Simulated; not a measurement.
Method: DFT PBE, scalar-relativistic, plane waves, PAW.

Cutoff 420 eV; k points 6×6×4 on the computed 4-atom cell (Γ-centred); Gaussian smearing, width 0.02 eV; no spin polarisation.

```
Br Cl
1.0
     4.02554   -2.51507    0.00000
     4.02554    2.51507    0.00000
     0.00000    0.00000    7.82112
Br Cl
2 2
Cartesian
  4.0255 -2.2592 2.9210
  4.0255 2.4842 6.8316
  4.0255 1.0940 4.9001
  4.0255 -1.0940 0.9896
```

Question: Is this geometry at equilibrium? Which atom feels the largest force?

Answer: It isn't. Atom 1 (Br) feels (0.00, -0.77, 0.29) eV/Å, 0.827 eV/Å in size.

Question: Give all forces and the stress.

Answer:
```csv
atom,Fx,Fy,Fz
Br1,0.000,-0.774,0.291
Br2,0.000,-0.457,-0.217
Cl3,0.000,0.514,0.178
Cl4,0.000,0.717,-0.252
```
Stress (GPa, compression positive):
```
 0.01  0.00  0.00
 0.00  0.26 -0.52
 0.00 -0.52  0.78
```

The cell holds chains, and where no dispersion correction was added their binding is poorly described.

Timing: the PBE single point behind this (4 atoms in its input) needed 6.8 s of wall time on one thread (processor not recorded). The program was a development build.
